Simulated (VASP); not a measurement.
Here is a VASP 6.6.1 calculation.

run.py

```python
from ase.calculators.vasp import Vasp
from ase.dft.bandgap import bandgap
from ase.io import read

atoms = read('GaHO2.cif', primitive_cell=True, subtrans_included=False)
calc = Vasp(
    directory='calc',
    xc='pbe',
    pp='PBE',
    setups='recommended',
    prec='Accurate',
    encut=520,
    ediff=1e-07,
    ismear=0,
    sigma=0.05,
    lreal=False,
    lasph=True,
    nelm=100,
    algo='Normal',
    isif=2,
    lwave=False,
    lcharg=True,
    lelf=True,
    lvhar=True,
    kpts=[9, 6, 6],
    gamma=True,
    nbands=36,
)
atoms.calc = calc

print('energy (eV):', atoms.get_potential_energy())
print('free energy (eV):', atoms.get_potential_energy(force_consistent=True))
print('forces (eV/A):')
print(atoms.get_forces())
print('stress (eV/A^3, Voigt):', atoms.get_stress())
print('Fermi level (eV):', calc.get_fermi_level())
gap, top, bottom = bandgap(calc)
print('band gap (eV):', gap, 'from (spin, k, band)', top, 'to', bottom)
```

Contents of GaHO2.cif:

```cif
data_GaHO2
_cell_length_a 2.96465307
_cell_length_b 4.33355558
_cell_length_c 4.90006945
_cell_angle_alpha 90.00000000
_cell_angle_beta 90.00000000
_cell_angle_gamma 90.00000000
_space_group_name_H-M_alt 'Pmn2_1'
_space_group_name_Hall 'P 2ac -2'
_space_group_IT_number 31
loop_
_space_group_symop_operation_xyz
'x,y,z'
'-x+1/2,-y,z+1/2'
'-x,y,z'
'x+1/2,-y,z+1/2'
loop_
_atom_site_label
_atom_site_type_symbol
_atom_site_symmetry_multiplicity
_atom_site_Wyckoff_symbol
_atom_site_fract_x
_atom_site_fract_y
_atom_site_fract_z
_atom_site_occupancy
Ga1 Ga 2 a 0.0000000000 0.7752454800 0.0012510600 1
O1 O 2 a 0.5000000000 0.0088000100 0.8502560500 1
O2 O 2 a 0.5000000000 0.4950440100 0.1430453400 1
H1 H 2 a 0.0000000000 0.6949349600 0.5187475500 1
```

Potentials or basis: VASP PAW PBE potentials, release 64 (Ga_d, O, H).

The run is started by

```bash
$ python run.py
```

Task: Predict the pressure.

Result: 8.6 GPa.

Task: What does it give for the band gap on the k mesh?

Result: 3.41 eV, direct.

Stress tensor (GPa, compression positive):
```
8.64 0.00 0.00
0.00 8.36 0.00
0.00 0.00 8.78
```

Run time: the PBE single point behind this (8 atoms in its input) took 90 s of wall time on one MPI rank of Intel Xeon 6975P-C (Granite Rapids). The host was shared with other jobs.
